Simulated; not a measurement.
**Random displacements in K2PtBr4**

Theory: DFT LDA, scalar-relativistic, plane waves, PAW. Settings: plane waves to 420 eV, k-mesh 4×4×6 (Γ-centred), Gaussian smearing 0.05 eV. Spin–orbit coupling is left out, which matters for the heavy elements here. No spin polarisation. Energies are free energies at this smearing, counted from the undisturbed cell; pressure is positive in compression.

Zero of the scan (as given, not relaxed at this level, and it needn't be the usual structure):

```yaml
crystal:
  lattice:
    - [7.40551, 0.00000, 0.00000]
    - [0.00000, 7.40551, 0.00000]
    - [0.00000, 0.00000, 4.36523]
  atoms:
    - { symbol: K, position: [0.00000, 0.50000, 0.50000] }
    - { symbol: K, position: [0.50000, 0.00000, 0.50000] }
    - { symbol: Pt, position: [0.00000, 0.00000, 0.00000] }
    - { symbol: Br, position: [0.76573, 0.76573, 0.00000] }
    - { symbol: Br, position: [0.23427, 0.23427, 0.00000] }
    - { symbol: Br, position: [0.76573, 0.23427, 0.00000] }
    - { symbol: Br, position: [0.23427, 0.76573, 0.00000] }
```

After a displacement of all atoms with no net shift and a strain of the cell, the run gives ΔE = 40.6 meV/atom; stress (xx, yy, zz, yz, xz, xy; compression positive) (-0.60, -0.31, -1.37, -0.14, -0.06, 0.61) GPa; gap on the mesh 1.40 eV.

| atom | Fx (eV/Å) | Fy | Fz |
| --- | --- | --- | --- |
| K1 | -0.079 | 0.069 | -0.051 |
| K2 | 0.171 | -0.063 | 0.123 |
| Pt3 | -3.029 | -1.918 | -0.235 |
| Br4 | 0.695 | 0.690 | 0.084 |
| Br5 | 1.465 | 1.542 | -0.028 |
| Br6 | 0.355 | -0.066 | 0.101 |
| Br7 | 0.422 | -0.255 | 0.006 |

Which displacements (Å, in the unstrained cell) and strain were applied?

```
atom ux uy uz
  K1  -0.01  -0.03   0.05
  K2  -0.08   0.02  -0.12
 Pt3   0.12   0.07   0.07
 Br4   0.01  -0.02   0.01
 Br5  -0.03  -0.05  -0.02
 Br6   0.01  -0.01  -0.05
 Br7  -0.02   0.04   0.06
```
Strain (Voigt, engineering shear): (-0.0004, -0.0052, 0.0016, 0.0052, -0.0087, 0.0046).

Of two timed runs behind this (LDA single point; inputs of 7 atoms), the shorter took 11 s of wall time and the longer 34 s, on 2 threads (processor not recorded). Launch command: `dft run input.yaml --threads 2 --pin off --max-ram 2560MiB --backend cpu --events-out ev --progress --plain --runs-dir out`. The program was a development build.
